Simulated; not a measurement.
## Candidate structures of RbCl

These are results of an electronic-structure code, DFT, PBEsol, all-electron LAPW, scalar-relativistic, not measurements.

Each cell is taken as listed (from a database or a relaxation; residual pressures are under 0.6 GPa and forces under 0.08 eV/Å), on meshes of about 0.2 Å⁻¹ spacing; energies are extrapolated to zero smearing, with no zero-point or thermal terms. Other structures, the observed one among them, may be missing from this set and lie lower. No run is spin-polarised.

Problem. Order the structures by energy per atom, lowest first, and give the differences.
A.
```cif
data_structure
_symmetry_space_group_name_H-M 'Fm-3m'
_symmetry_Int_Tables_number 225
_cell_length_a 6.5480
_cell_length_b 6.5480
_cell_length_c 6.5480
_cell_angle_alpha 90.000
_cell_angle_beta 90.000
_cell_angle_gamma 90.000
_cell_volume 280.75
loop_
_atom_site_label
_atom_site_type_symbol
_atom_site_symmetry_multiplicity
_atom_site_Wyckoff_symbol
_atom_site_fract_x
_atom_site_fract_y
_atom_site_fract_z
_atom_site_occupancy
Rb1 Rb 4 a 0.00000 0.00000 0.00000 1
Cl1 Cl 4 b 0.50000 0.00000 0.00000 1
```
(COD 8103714, reported, may be off; 6×6×6 mesh on the primitive cell, smearing 0.03 eV, P = 0.0 GPa)
B.
```
Rb Cl
1.0
     0.00000    3.70530    3.70530
     3.70530    0.00000    3.70530
     3.70530    3.70530    0.00000
Rb Cl
1 1
Direct
  0.00000 0.00000 0.00000
  0.25000 0.25000 0.25000
```
(zincblende type, relaxed by us; 11×11×11 mesh on the primitive cell, smearing 0.05 eV, P = -0.5 GPa)

Solution. A (0 meV/atom), B (114 meV/atom).

Time and hardware: of two timed runs behind this (inputs of 2 atoms), the shorter needed 4.5 s of wall time and the longer 27 s, on one thread (processor not recorded). Launch command of the longer: `dft run input.yaml --threads 1 --pin off --max-ram 2048MiB --backend cpu --events-out ev --progress --plain --runs-dir out`. The program was a development build.
